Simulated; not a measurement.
Input and command of a calculation (plane waves; scalar-relativistic PAW potentials unless the input names others):

```yaml
crystal:
  lattice:
    - [3.5180706354, 3.5180706354, 0.0]
    - [-3.402761006, 3.402761006, 0.0]
    - [0.0, 0.0, 6.8892052869]
  atoms:
    - { symbol: Cs, position: [0.0, 0.0, 0.0] }
    - { symbol: Cs, position: [0.5, 0.5, 0.5] }
    - { symbol: Cl, position: [0.5, 0.5, 0.0] }
    - { symbol: Cl, position: [0.0, 0.0, 0.5] }
basis:
  ecutwfc: 420
kpoints:
  mp_grid: { grid: [6, 6, 4] }
hamiltonian:
  xc: pbesol
scf:
  occupations: { method: gaussian, width: 0.02 }
  initial_density: { chi_scale: 0.1 }
  lower_state_search: light
output:
  forces: true
  eigenvalues: true
  stress: true
```

```bash
dft run input.yaml --threads 1 --pin off --max-ram 1331MiB --backend cpu --events-out ev --progress --plain --runs-dir out
```

Abridged log:
```
Basis set: ecut = 420 eV, 3243 PW (Γ), exchange–correlation on 72×72×96 points (8 copies of the dense FFT grid, shifted against one another)
Bands: 20, of which v1, the nominal top of the filled ones, is band 16 counted from 1 (15 counted from 0)
Symmetry: 16 space group operations
k-points: 48 of 144
SCF iter   1: F=—  HF=-13302.504479 eV  |F-HF|=—  |Δ(HF+E_count)|=         —  Δρ=3.60e-2  dr2=4.15e0  ethr=3.10e-3  ⟨swp⟩=7.5  Hψ=5440  notcnv=0
SCF iter   2: F=—  HF=-13301.189539 eV  |F-HF|=—  |Δ(HF+E_count)|=    1.31e0  Δρ=9.19e-3  dr2=3.85e-1  ethr=3.10e-3  ⟨swp⟩=3.0  Hψ=2384  notcnv=0
SCF iter   3: F=—  HF=-13301.075660 eV  |F-HF|=—  |Δ(HF+E_count)|=   1.14e-1  Δρ=3.96e-3  dr2=6.39e-2  ethr=1.20e-3  ⟨swp⟩=2.8  Hψ=2175  notcnv=0
SCF iter   4: F=—  HF=-13301.086102 eV  |F-HF|=—  |Δ(HF+E_count)|=   1.04e-2  Δρ=1.01e-3  dr2=2.73e-3  ethr=2.00e-4  ⟨swp⟩=2.1  Hψ=1871  notcnv=0
SCF iter   5: F=—  HF=-13301.091648 eV  |F-HF|=—  |Δ(HF+E_count)|=   5.55e-3  Δρ=1.89e-4  dr2=1.35e-4  ethr=8.53e-6  ⟨swp⟩=3.1  Hψ=1927  notcnv=0
SCF iter   6: F=—  HF=-13301.092099 eV  |F-HF|=—  |Δ(HF+E_count)|=   4.51e-4  Δρ=4.38e-5  dr2=3.40e-6  ethr=4.22e-7  ⟨swp⟩=2.0  Hψ=1853  notcnv=0
SCF iter   7: F=—  HF=-13301.092093 eV  |F-HF|=—  |Δ(HF+E_count)|=   6.22e-6  Δρ=5.36e-6  dr2=5.62e-8  ethr=3.13e-10  ⟨swp⟩=6.6  Hψ=6152  notcnv=0
SCF iter   8: F=-13301.092093 eV  HF=-13301.092093 eV  |F-HF|=6.55e-9  |Δ(HF+E_count)|=   1.41e-7  Δρ=7.06e-7  dr2=9.71e-10  ethr=1.76e-10  ⟨swp⟩=2.2  Hψ=3664  notcnv=0
SCF 1 converged in 8 iterations: F = -13301.092093 eV  dr2 = 9.71e-10
SCF converged after 8 iterations
Free energy (F): -13301.092093 eV
Harris-Foulkes:  -13301.092093 eV  (|F-HF|=6.55e-9)
Internal energy: -13301.092093 eV  (E = F + TS)
E sigma→0 (E₀):  -13301.092093 eV
Fermi energy:    3.811697 eV
--- Forces (eV/Å), atoms counted from 1 ---
  atom   1  Cs     0.00000000     0.00000000     0.00000000
  atom   2  Cs     0.00000000     0.00000000     0.00000000
  atom   3  Cl     0.00000000     0.00000000     0.00000000
  atom   4  Cl     0.00000000     0.00000000     0.00000000
--- Stress (GPa, compression-positive) ---
       -0.124734      -0.127310       0.000000
       -0.127310      -0.124734       0.000000
        0.000000       0.000000       0.001434
  P = ⅓ Tr σ = -0.0827 GPa (-0.827 kbar)
```

Apart from outputs, empty bands and the relaxation, which only the reference makes, the input differs from a reference run on usual settings in scf.initial_density.chi_scale: not typed → 0.1; scf.lower_state_search: not typed → "light". The reference, at the same geometry, ended its own course with pressure -0.08 GPa, largest force 0.000 eV/Å, gap on the mesh 4.87 eV. This run converged in 8 SCF iterations with an energy at zero smearing within 0.01 meV/atom of the reference's, pressure -0.08 GPa, largest force 0.000 eV/Å, gap on the mesh 4.87 eV.

Time and hardware: of two timed runs behind this (inputs of 4 atoms), the shorter took 6 s of wall time and the longer 19 s, on one thread (processor not recorded). For example: PBEsol cell relaxation, 19 s. The program was a development build.
